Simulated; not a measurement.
# TaSe2: the cost of one run

Method: DFT PBEsol+U (U_eff = 4 eV on Ta d), plane waves, PAW, no spin–orbit coupling unless a run says so.

## 1. The structure to begin with

The structure is hexagonal, space group P6_3/mmc (No. 194). The conventional cell has a = 3.430 Å, b = 3.430 Å, c = 12.710 Å, α = 90.00°, β = 90.00°, γ = 120.00°. Ta (site symmetry -6m2) has 6 Se at 2.60 Å as nearest neighbours. Se (site symmetry 3m) has 3 Ta at 2.60 Å as nearest neighbours.

Coordinates:

```
Ta Se
1.0
     3.43000    0.00000    0.00000
    -1.71500    2.97047    0.00000
     0.00000    0.00000   12.71000
Ta Se
2 4
Direct
  0.00000 0.00000 0.25000
  0.00000 0.00000 0.75000
  0.33333 0.66667 0.11800
  0.66667 0.33333 0.61800
  0.33333 0.66667 0.38200
  0.66667 0.33333 0.88200
```

Magnetic order typed: ferromagnetic.

An earlier series on this cell reached its lowest free state from «natural orbitals of the symmetric run, filled by rank», perhaps among other starts.

## 2. Random orbitals: single harmonics, second filling

input.yaml

```yaml
crystal:
  lattice:
    - [3.43000124, 0.0, 0.0]
    - [-1.71500062, 2.97046821, 0.0]
    - [0.0, 0.0, 12.71000001]
  atoms:
    - { symbol: Ta, position: [0.0, 0.0, 0.25], spin: 1.0 }
    - { symbol: Ta, position: [0.0, 0.0, 0.75], spin: 1.0 }
    - { symbol: Se, position: [0.3333333333, 0.6666666667, 0.118] }
    - { symbol: Se, position: [0.6666666667, 0.3333333333, 0.618] }
    - { symbol: Se, position: [0.3333333333, 0.6666666667, 0.382] }
    - { symbol: Se, position: [0.6666666667, 0.3333333333, 0.882] }
basis:
  ecutwfc: 420
  ecutrho_ratio: 4
kpoints:
  mp_grid: { grid: [6, 6, 2] }
hamiltonian:
  xc: pbesol
  hubbard:
    sites:
      - { site: 0, l: d, u_eff: 4.0, starting_ns: [{ spin: up, occupation_matrix: s0up }, { spin: down, occupation_matrix: s0down }] }
      - { site: 1, l: d, u_eff: 4.0, starting_ns: [{ spin: up, occupation_matrix: s1up }, { spin: down, occupation_matrix: s1down }] }
    occupation_matrices:
      s0up:
        matrix:
          - [0.02, 0.0, 0.0, 0.0, 0.0]
          - [0.0, 0.02, 0.0, 0.0, 0.0]
          - [0.0, 0.0, 0.97, 0.0, 0.0]
          - [0.0, 0.0, 0.0, 0.02, 0.0]
          - [0.0, 0.0, 0.0, 0.0, 0.02]
      s0down:
        matrix:
          - [0.02, 0.0, 0.0, 0.0, 0.0]
          - [0.0, 0.02, 0.0, 0.0, 0.0]
          - [0.0, 0.0, 0.02, 0.0, 0.0]
          - [0.0, 0.0, 0.0, 0.02, 0.0]
          - [0.0, 0.0, 0.0, 0.0, 0.02]
      s1up:
        matrix:
          - [0.02, 0.0, 0.0, 0.0, 0.0]
          - [0.0, 0.02, 0.0, 0.0, 0.0]
          - [0.0, 0.0, 0.97, 0.0, 0.0]
          - [0.0, 0.0, 0.0, 0.02, 0.0]
          - [0.0, 0.0, 0.0, 0.0, 0.02]
      s1down:
        matrix:
          - [0.02, 0.0, 0.0, 0.0, 0.0]
          - [0.0, 0.02, 0.0, 0.0, 0.0]
          - [0.0, 0.0, 0.02, 0.0, 0.0]
          - [0.0, 0.0, 0.0, 0.02, 0.0]
          - [0.0, 0.0, 0.0, 0.0, 0.02]
    ns_hold: { iters: 12 }
scf:
  occupations: { method: gaussian, width: 0.05 }
  lower_state_search: "off"
  max_iter: 150
output:
  forces: true
  stress: true
  eigenvalues: true
  populations: true
  hubbard: { sites: [{ site: 0, l: d }, { site: 1, l: d }] }
magnetization:
  spin_polarized: true
```

The typed matrices put 0.97 on the chosen orbitals and 0.02 on the others, and are held for 12 cycles.

Run with:

```
dft run input.yaml --threads 4 --pin off --max-ram 6144MiB --backend cpu --events-out ev --progress --plain --runs-dir out
```

What time and memory should one allow on 4 threads of Arm Neoverse V2, shared host?

About 21 s, with a peak of 0.75 GiB.
